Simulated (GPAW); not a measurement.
The system is Ir.

```
Ir
1.0
     0.00000    1.91560    1.91560
     1.91560    0.00000    1.91560
     1.91560    1.91560    0.00000
Ir
1
Direct
  0.00000 0.00000 0.00000
```

* Program: GPAW 26.7.0
* Task: relaxation of cell and atoms
* Functional: BLYP
* Dispersion: D4
* Potentials or basis: PAW data sets generated in the run's folder for this functional
* Cutoff: 600 eV
* Basis: pw
* k mesh: 12 × 12 × 12
* Occupations: fermi-dirac, width 0.05 eV
* Spin: no spin polarisation

At the start: pressure 5.9 GPa; volume 14.06 Å³/atom.

How do energy, volume and symmetry change on relaxing?

Over 3 steps the energy falls by 4.4 meV/atom and the volume is 14.29 Å³/atom (+1.6 %); space group Fm-3m (No. 225, to 0.05 Å).

Step by step:
| step | energy change (eV) | largest force (eV/Å) | pressure (GPa) | volume (Å³) |
| --- | --- | --- | --- | --- |
| 1 | 0.0000 | 0.0000 | 5.94 | 14.06 |
| 2 | -0.0039 | 0.0000 | -2.16 | 14.38 |
| 3 | -0.0044 | 0.0000 | -0.05 | 14.29 |

Final structure:
```
CELL_PARAMETERS angstrom
0.00000 1.92602 1.92602
1.92602 0.00000 1.92602
1.92602 1.92602 0.00000
ATOMIC_POSITIONS crystal
Ir 0.00000 0.00000 0.00000
```

Caveat: the real-space grid changes only in steps as the cell moves; pairwise dispersion overbinds metals, which lowers pressure and volume.

The BLYP+D4 cell relaxation behind this took 27 s on one thread of Intel Xeon Platinum 8488C (Sapphire Rapids). The host was shared, so the time is rough.
